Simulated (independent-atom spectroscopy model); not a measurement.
## X-ray fluorescence of ZrH₂

Material: ZrH₂, density 5.617 g/cm³ (from a cell in the Crystallography Open Database). Calculated with the Sherman equation for a thick sample under monochromatic light: primary fluorescence only, ideal detector. Only a fixed set of main lines is modelled (Kα, Kβ; from Sc Lℓ, Lη, Lα, Lβ1-4,6,15, Lγ1-3; from Gd Mα and Mβ, which are rough), and Siegbahn partners within 80 eV are merged at their weighted mean. Lines under 1 keV or 0.3 % are left out.

Conditions: 15 keV photons, incidence 45°, take-off 45° from the surface.

| energy (keV) | assignment | relative intensity | depth (μm) |
| --- | --- | --- | --- |
| 1.792 | Zr Lℓ | 2.8 | 1.2 |
| 1.876 | Zr Lη | 1.2 | 1.3 |
| 2.042 | Zr Lα1,2 | 100.0 | 1.6 |
| 2.124 | Zr Lβ1 | 51.0 | 1.8 |
| 2.171 | Zr Lβ6 | 0.73 | 1.9 |
| 2.196 | Zr Lβ3,4 | 19.7 | 1.9 |
| 2.219 | Zr Lβ2,15 | 1.5 | 2.0 |
| 2.503 | Zr Lγ2,3 | 0.78 | 0.53 |

The depth is the 1/e sampling depth of each line in this geometry.

No peak is listed for H: its lines are not excited, lie outside the range or fall under the cut.
